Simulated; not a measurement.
**Bands of Ge**

```yaml
crystal:
  lattice:
    - [-2.57449, 2.57449, 1.39741]
    - [2.57449, -2.57449, 1.39741]
    - [2.57449, 2.57449, -1.39741]
  atoms:
    - { symbol: Ge, position: [0.25000, 0.75000, 0.50000] }
    - { symbol: Ge, position: [0.50000, 0.50000, 0.00000] }
```

Atom numbers follow the list: Ge1, Ge2.

Conventional cell: a = 5.149 Å, b = 5.149 Å, c = 2.795 Å, α = 90.00°, β = 90.00°, γ = 90.00°. Ge (atom 1) is surrounded by 6 Ge at 2.67 to 2.79 Å.

The cell is the one relaxed in the Materials Project (mp-78), not relaxed further here; entries there can be hypothetical.

These are results of DFT, r2SCAN, all-electron LAPW, scalar-relativistic, not measurements.

The runs use a Γ-centred 16×16×16 k mesh, Fermi–Dirac smearing of 0.05 eV, basis error target 0.5 meV/atom, no spin polarisation.

Points in fractions of the reciprocal vectors of this cell: Γ (0, 0, 0), X (0, 0, 0.5), M (-0.5, 0.5, 0.5), Z (0.324, 0.324, -0.324), Z0 (-0.324, 0.676, 0.324), P (0.25, 0.25, 0.25). The path joins them by straight lines in the order Γ–X–M–Γ–Z–Z0–M–X–P; legs that retrace an earlier one aren't tabulated. Energies are in eV from the Fermi level.

(1) Is there a gap?

(2) List the levels between -20 and 3 eV at the symmetry points.

Answers

(1) none: bands cross the Fermi level, a metal.

(2) 
Γ: -13.95, -4.13, -2.56 (×2)
X: -11.07 (×2), 0.55 (×2), 2.16 (×2)
M: -9.30 (×2), -6.18 (×2)
Z: -7.75, -6.74, -4.01, -3.78 (×2)
Z0: -7.75, -6.74, -4.01, -3.78 (×2)
P: -7.16 (×2), -4.58 (×2)

Timing: the run behind this (2 atoms in its input) took 87 s of wall time on one thread (processor not recorded). Command: `dft run input.yaml --threads 1 --pin off --max-ram 2048MiB --backend cpu --events-out ev --progress --plain --runs-dir out`. The program was a development build.
